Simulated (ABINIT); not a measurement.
# CaCl2 (P4_2/mnm) in ABINIT: band structure with r2SCAN

Aim: the band structure of CaCl2 with r2SCAN.

Everything below comes from runs of ABINIT 10.8.3 (patched build). Logs are shortened: lines on timing, memory, paths and dates and some standing lists are left out, and cuts for length are marked. The log counts tension as positive stress, the text compression.

### 1 The crystal as given

The structure is tetragonal, space group P4_2/mnm (No. 136). The conventional cell has a = 6.405 Å, b = 6.405 Å, c = 4.184 Å, α = 90.00°, β = 90.00°, γ = 90.00°. Ca (site symmetry mmm) is surrounded by 6 Cl at 2.75 Å. Cl (site symmetry m2m) has 3 Ca at 2.75 Å as nearest neighbours.

The cell comes from a database or a generator and needn't be the stable form of this composition.

### 2 Band structure, r2SCAN

File run.abi:

```
ndtset 2

pp_dirpath "./"
pseudos "Ca.GGA_PBE-JTH.xml, Cl.GGA_PBE-JTH.xml"

acell 3*1.0
rprim
    12.1041464334     0.0000000000     0.0000000000
     0.0000000000    12.1041464334     0.0000000000
     0.0000000000     0.0000000000     7.9072291168
ntypat 2
znucl 20 17
natom 6
typat 1 1 2 2 2 2
xred
     0.0000000000     0.0000000000     0.0000000000
     0.5000000000     0.5000000000     0.5000000000
     0.1967961300     0.8032038700     0.5000000000
     0.3032038700     0.3032038700     0.0000000000
     0.8032038700     0.1967961300     0.5000000000
     0.6967961300     0.6967961300     0.0000000000

ecut 30.0
pawecutdg 52.0

ixc -497498
usekden 1
pawxcdev 0

occopt 3
tsmear 0.05 eV

nstep 100

iomode 3
prtwf 0
prteig 0
prtebands 0
enunit 1
prtden1 1
prtkden1 1

kptopt1 1
ngkpt1 4 4 7
nshiftk1 1
shiftk1 0.0 0.0 0.0
nband1 29
tolvrs1 1.0e-7

iscf2 -2
getden2 1
getkden2 1
nband2 35
nbdbuf2 4
tolwfr2 1.0e-11
kptopt2 -7
ndivsm2 8
prteig2 1
prtvol2 -3
kptbounds2
     0.0000000000     0.0000000000     0.0000000000
     0.0000000000     0.5000000000     0.0000000000
     0.5000000000     0.5000000000     0.0000000000
     0.0000000000     0.0000000000     0.0000000000
     0.0000000000     0.0000000000     0.5000000000
     0.0000000000     0.5000000000     0.5000000000
     0.5000000000     0.5000000000     0.5000000000
     0.0000000000     0.0000000000     0.5000000000
```

Potentials or basis: JTH PAW PBE v2.0.

The run is started by

```sh
$ mpirun --bind-to none -np 4 abinit run.abi > log 2>&1
```

run.abo:

```text
.Version 10.8.3 of ABINIT
 DATASET    1 : space group P4_2/m n m (#136); Bravais tP (primitive tetrag.)
================================================================================
 Values of the parameters that define the memory need for DATASET  1.
     intxc =       0    ionmov =       0      iscf =      17    lmnmax =      18
     lnmax =       6     mgfft =      60  mpssoang =       3    mqgrid =    3930
     natom =       6  nloc_mem =       2    nspden =       1   nspinor =       1
    nsppol =       1      nsym =      16    n1xccc =       1    ntypat =       2
    occopt =       3   xclevel =       2
       mpw =        9124          nfft =      144000          nkpt =          24
Pmy_natom=         2
 PAW method is used; the additional fine FFT grid is defined by:
   mgfftf=        80    nfftf =    345600
================================================================================
================================================================================

 DATASET    2 : space group P4_2/m n m (#136); Bravais tP (primitive tetrag.)
================================================================================
 Values of the parameters that define the memory need for DATASET  2.
     intxc =       0    ionmov =       0      iscf =      -2    lmnmax =      18
     lnmax =       6     mgfft =      60  mpssoang =       3    mqgrid =    3930
     natom =       6  nloc_mem =       2    nspden =       1   nspinor =       1
    nsppol =       1      nsym =      16    n1xccc =       1    ntypat =       2
    occopt =       3   xclevel =       2
       mpw =        9132          nfft =      144000          nkpt =          67
Pmy_natom=         2
 PAW method is used; the additional fine FFT grid is defined by:
   mgfftf=        80    nfftf =    345600
================================================================================
================================================================================

--------------------------------------------------------------------------------
------------- Echo of variables that govern the present computation ------------
--------------------------------------------------------------------------------
 -outvars: echo values of preprocessed input variables --------
            acell      1.0000000000E+00  1.0000000000E+00  1.0000000000E+00 Bohr
              amu      4.00780000E+01  3.54527000E+01
             ecut      3.00000000E+01 Hartree
           enunit           1
           getden1          0
           getden2          1
          getkden1          0
          getkden2          1
             iscf1         17
[... 1211 lines left out ...]
    5      5.14471230781302     1.26052613782970     2.09216272358026
    6      4.46314536065106     4.46314536065106     0.00000000000000
 length scales=  1.000000000000  1.000000000000  1.000000000000 bohr
              =  0.529177210544  0.529177210544  0.529177210544 angstroms
 Eigenvalues (   eV  ) for nkpt=  67  k points:
 kpt#   1, nband= 35, wtk=  1.00000, kpt=  0.0000  0.0000  0.0000 (reduced coord)
 -39.84905  -39.84785  -20.02969  -20.02969  -19.97723  -19.97723  -19.95795  -19.95212
 -13.61277  -13.22376  -13.10456  -13.10456   -2.70031   -1.77317   -1.65321   -1.26139
  -1.26139   -1.16829   -1.16829   -1.14823   -0.42761   -0.17333   -0.17333    0.09337
   6.02422    6.23586    6.68991    7.02525    7.02791    7.02791    7.67919    8.09936
   8.46305    8.46305    8.84592
 kpt#   2, nband= 35, wtk=  1.00000, kpt=  0.0000  0.0625  0.0000 (reduced coord)
 -39.84904  -39.84786  -20.02926  -20.02924  -19.97771  -19.97768  -19.95789  -19.95218
 -13.60867  -13.22516  -13.10716  -13.10516   -2.68867   -1.77917   -1.64710   -1.25869
  -1.25439   -1.18665   -1.16963   -1.12363   -0.43400   -0.19714   -0.17863    0.08623
   6.03671    6.25335    6.71318    7.03132    7.03492    7.03817    7.68480    8.06564
   8.47181    8.49684    8.82244
 kpt#   3, nband= 35, wtk=  1.00000, kpt=  0.0000  0.1250  0.0000 (reduced coord)
 -39.84901  -39.84789  -20.02801  -20.02793  -19.97910  -19.97901  -19.95772  -19.95234
 -13.59652  -13.22997  -13.11419  -13.10692   -2.65444   -1.79746   -1.62822   -1.25027
  -1.23440   -1.20649   -1.17358   -1.08527   -0.45288   -0.26589   -0.19352    0.06489
   6.07288    6.29916    6.78430    7.05090    7.05559    7.06796    7.69821    7.99509
[... 371 lines left out ...]
   6.77135    6.97430    7.02070    7.33745    7.40047    7.47453    8.10013    8.10428
   8.54550    8.62306    9.96135
 kpt#  66, nband= 35, wtk=  1.00000, kpt=  0.0455  0.0455  0.5000 (reduced coord)
 -39.84591  -39.84591  -20.04729  -20.04642  -19.99065  -19.98975  -19.97991  -19.97990
 -13.23068  -13.22813  -13.17376  -13.17129   -1.92697   -1.89346   -1.74493   -1.74318
  -1.42261   -1.37934   -1.05255   -1.04573   -0.73853   -0.72684   -0.57164   -0.56750
   6.90874    7.03793    7.03983    7.20401    7.38039    7.40416    8.10028    8.10135
   8.54934    8.56940   10.04589
 kpt#  67, nband= 35, wtk=  1.00000, kpt=  0.0000  0.0000  0.5000 (reduced coord)
 -39.84591  -39.84591  -20.04642  -20.04642  -19.99065  -19.99065  -19.97991  -19.97991
 -13.22851  -13.22851  -13.17342  -13.17342   -1.90653   -1.90653   -1.73724   -1.73724
  -1.40555   -1.40555   -1.04583   -1.04583   -0.74512   -0.74512   -0.57010   -0.57010
   7.04402    7.04402    7.06966    7.06966    7.37301    7.37301    8.10032    8.10032
   8.55058    8.55058   10.09336

== END DATASET(S) ==============================================================
================================================================================

 -outvars: echo values of variables after computation  --------
            acell      1.0000000000E+00  1.0000000000E+00  1.0000000000E+00 Bohr
           etotal1    -1.1925868326E+02
            fcart1    -0.0000000000E+00  9.0350181040E-21 -0.0000000000E+00
                      -0.0000000000E+00  9.0350181040E-21 -0.0000000000E+00
                      -4.5840192121E-04  4.5840192121E-04 -0.0000000000E+00
                       4.5840192121E-04  4.5840192121E-04  4.0863546763E-28
                       4.5840192121E-04 -4.5840192121E-04 -0.0000000000E+00
                      -4.5840192121E-04 -4.5840192121E-04 -4.0863546763E-28
            rprim      1.2104146433E+01  0.0000000000E+00  0.0000000000E+00
                       0.0000000000E+00  1.2104146433E+01  0.0000000000E+00
                       0.0000000000E+00  0.0000000000E+00  7.9072291168E+00
           strten1     7.9873986391E-06  7.9873986391E-06  1.2918230045E-05
                       0.0000000000E+00  0.0000000000E+00  0.0000000000E+00
           xangst      0.0000000000E+00  0.0000000000E+00  0.0000000000E+00
                       3.2026192228E+00  3.2026192228E+00  2.0921627236E+00
                       1.2605261378E+00  5.1447123078E+00  2.0921627236E+00
                       1.9420930850E+00  1.9420930850E+00  0.0000000000E+00
                       5.1447123078E+00  1.2605261378E+00  2.0921627236E+00
                       4.4631453607E+00  4.4631453607E+00  0.0000000000E+00
             xred      0.0000000000E+00  0.0000000000E+00  0.0000000000E+00
                       5.0000000000E-01  5.0000000000E-01  5.0000000000E-01
                       1.9679613000E-01  8.0320387000E-01  5.0000000000E-01
                       3.0320387000E-01  3.0320387000E-01  0.0000000000E+00
                       8.0320387000E-01  1.9679613000E-01  5.0000000000E-01
                       6.9679613000E-01  6.9679613000E-01  0.0000000000E+00
 Calculation completed.
```

It took 6.6 min on 4 MPI ranks of Intel Xeon 6975P-C (Granite Rapids), shared host; peak memory 1.2 GiB.

What came out:

| Property | Result |
| --- | --- |
| Free energy | -3245.1941 eV |
| Pressure | -0.3 GPa |
| Largest force | 0.033 eV/Å |
| Band gap on the k mesh | 5.93 eV, direct |
| Band gap along the path | 5.93 eV, direct |
| Valence electrons inside the program's atomic spheres | Ca 7.39; Cl 4.38 |

Forces in eV/Å, atoms in the order of the input:
```
Ca   0.000  0.000  0.000
Ca   0.000  0.000  0.000
Cl  -0.024  0.024  0.000
Cl   0.024  0.024  0.000
Cl   0.024 -0.024  0.000
Cl  -0.024 -0.024  0.000
```

Stress tensor (GPa, compression positive):
```
-0.23  0.00  0.00
 0.00 -0.23  0.00
 0.00  0.00 -0.38
```

Levels at the corners of the path, in eV from the valence-band top:
```tsv
point	band 21	band 22	band 23	band 24	band 25	band 26	band 27	band 28
Γ	-0.52	-0.27	-0.27	0.00	5.93	6.14	6.60	6.93
X	-0.84	-0.84	-0.32	-0.32	6.36	6.36	7.22	7.22
M	-0.67	-0.67	-0.64	-0.64	6.23	6.23	6.98	6.98
Γ	-0.52	-0.27	-0.27	0.00	5.93	6.14	6.60	6.93
Z	-0.84	-0.84	-0.66	-0.66	6.95	6.95	6.98	6.98
R	-0.68	-0.68	-0.51	-0.51	6.27	6.27	7.25	7.25
A	-0.51	-0.51	-0.36	-0.36	6.80	6.80	6.82	6.82
Z	-0.84	-0.84	-0.66	-0.66	6.95	6.95	6.98	6.98
```

Caveat: totals of a meta-GGA on PAW files have another zero than those of a GGA; the PAW data sets were made with another functional, which shifts forces and pressure a little. r2SCAN opens gaps a little over a GGA but as a rule still falls short of measured ones.
